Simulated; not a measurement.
**AlCu3: how the plane-wave cutoff moves the results**

All numbers below come from DFT PBE, scalar-relativistic, plane waves, PAW.

```
CELL_PARAMETERS angstrom
4.17251 0.00000 0.00000
0.00000 5.10702 0.00000
0.00000 0.00000 4.51172
ATOMIC_POSITIONS crystal
Al 0.00000 0.00000 0.66111
Al 0.50000 0.50000 0.33889
Cu 0.00000 0.50000 0.66267
Cu 0.50000 0.00000 0.33733
Cu 0.00000 0.25094 0.16006
Cu 0.00000 0.74906 0.16006
Cu 0.50000 0.24906 0.83994
Cu 0.50000 0.75094 0.83994
```

```
Γ-centred k-mesh               : 8×8×8
occupation rule                : Gaussian smearing, 0.1 eV
spin treatment                 : unpolarised
valence charge of the PAW sets : Al 3, Cu 19
```

The atoms stay fixed while the plane-wave cutoff is varied. ΔE is the energy extrapolated to zero smearing, less that of the reference run (850 eV). The cell isn't necessarily relaxed at this level. Pressure is positive in compression and holds a correction for the finite cutoff (Pulay stress).

Times are rough; the reference took 100 s on 2 threads of Intel(R) Xeon(R) Processor @ 2.50GHz (Skylake/Cascade Lake), on a shared host, peak memory 1.7 GiB.

| cutoff (eV) | ΔE (meV/atom) | P (GPa) | largest change of a force component (eV/Å) | plane waves at Γ | wall time (s) |
| --- | --- | --- | --- | --- | --- |
| 150 | 67224 | 106.65 | 1.447 | 387 | 18 |
| 200 | 11569 | -5.69 | 0.188 | 621 | 18 |
| 250 | 1973 | 9.14 | 0.081 | 881 | 20 |
| 300 | 219 | 8.08 | 0.038 | 1149 | 27 |
| 350 | 14.4 | 5.88 | 0.003 | 1439 | 34 |
| 380 | 4.27 | 5.83 | 0.001 | 1623 | 37 |
| 420 | 2.60 | 5.79 | 0.001 | 1875 | 50 |
| 460 | 1.46 | 5.77 | 0.000 | 2149 | 52 |
| 520 | 0.41 | 5.76 | 0.000 | 2597 | 53 |
| 600 | 0.17 | 5.75 | 0.000 | 3191 | 110 |
| 700 | 0.06 | 5.75 | 0.000 | 4039 | 78 |
| 850 | 0.00 | 5.75 | 0.000 | 5411 | 100 |

1 further run of this set didn't finish or converge.